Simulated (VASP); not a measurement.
Crystal: CaCl2.

```
CELL_PARAMETERS angstrom
6.40524 0.00000 0.00000
0.00000 6.40524 0.00000
0.00000 0.00000 4.18433
ATOMIC_POSITIONS crystal
Ca 0.00000 0.00000 0.00000
Ca 0.50000 0.50000 0.50000
Cl 0.19680 0.80320 0.50000
Cl 0.30320 0.30320 0.00000
Cl 0.80320 0.19680 0.50000
Cl 0.69680 0.69680 0.00000
```

The cell comes from a database or a generator and needn't be the stable form of this composition.

| Property | Result |
| --- | --- |
| Program | VASP 6.6.1 |
| Task | relaxation of cell and atoms |
| Functional | PBEsol |
| Dispersion | rVV10 |
| Potentials or basis | VASP PAW PBE potentials, release 64 (Ca_sv, Cl) |
| Cutoff | 600 eV |
| k mesh | 4 × 4 × 7 |
| Occupations | fermi-dirac, width 0.05 eV |
| Spin | no spin polarisation |

At the start: pressure -1.2 GPa; volume 28.61 Å³/atom.

Question: Where does the relaxation end?

Answer: Over 6 steps the energy falls by 4.0 meV/atom and the volume is 27.59 Å³/atom (-3.6 %); space group P4_2/mnm (No. 136, to 0.05 Å).

The path:
```csv
step,energy change (eV),largest force (eV/Å),pressure (GPa),volume (Å³)
1,0.0000,0.0455,-1.23,171.67
2,-0.0236,0.0101,-0.12,166.27
3,-0.0238,0.0156,-0.01,165.79
4,-0.0238,0.0170,0.02,165.67
5,-0.0239,0.0108,0.02,165.62
6,-0.0239,0.0019,0.03,165.55
```

Final structure:
```
Ca Cl
1.0
     6.32960    0.00000    0.00000
     0.00000    6.32960    0.00000
     0.00000    0.00000    4.13221
Ca Cl
2 4
Cartesian
  0.0000 0.0000 4.1322
  3.1648 3.1648 2.0661
  1.2453 5.0843 2.0661
  1.9195 1.9195 0.0000
  5.0843 1.2453 2.0661
  4.4101 4.4101 4.1322
```

Caveat: the PAW data sets were made with another functional, which shifts forces and pressure a little.

Cost: the VASP run behind this (6 atoms in its input) needed 16 min on one MPI rank of Intel Xeon 6975P-C (Granite Rapids). The command was `mpirun -np 1 vasp_std > vasp.out`. The host was shared, so the time is rough.
